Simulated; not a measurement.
# IrOs: the effect of functional

Crystal: IrOs.

```
Ir Os
1.0
     2.74362    0.00000    0.00000
    -1.37181    2.37605    0.00000
     0.00000    0.00000    4.36088
Ir Os
1 1
Direct
  0.33333 0.66667 0.50000
  0.00000 0.00000 0.00000
```

The cell comes from a database or a generator and needn't be the stable form of this composition.

Alike in all runs:

- Program: an electronic-structure code
- Task: band structure
- Potentials or basis: built-in PAW
- k mesh: 6 × 6 × 4
- Occupations: fermi-dirac, width 0.05 eV
- Spin: no spin polarisation

| functional | cutoff | pressure (GPa) |
| --- | --- | --- |
| LDA | 420 eV (not typed: the program's choice for these potentials) | -11.5 |
| PBEsol | 420 eV (not typed: the program's choice for these potentials) | ? |
| r2SCAN | 500 eV (not typed: the program's choice for these potentials) | -2.0 |

Task: What does the run with functional PBEsol give?

Result: Pressure -5.7 GPa.

Caveats: all runs use coarse meshes; the PAW data sets come from PBE, with cores solved anew for the run's functional, which leaves a small shift of forces and pressure.

Wall times with 2 atoms in the input: PBEsol band structure, 2.8 s; LDA band structure, 4.1 s; r2SCAN band structure, 5.6 s. They ran on 2 threads of Arm Neoverse V1. Each time covers all that its run computed. The hosts were shared, and the program was a development build.
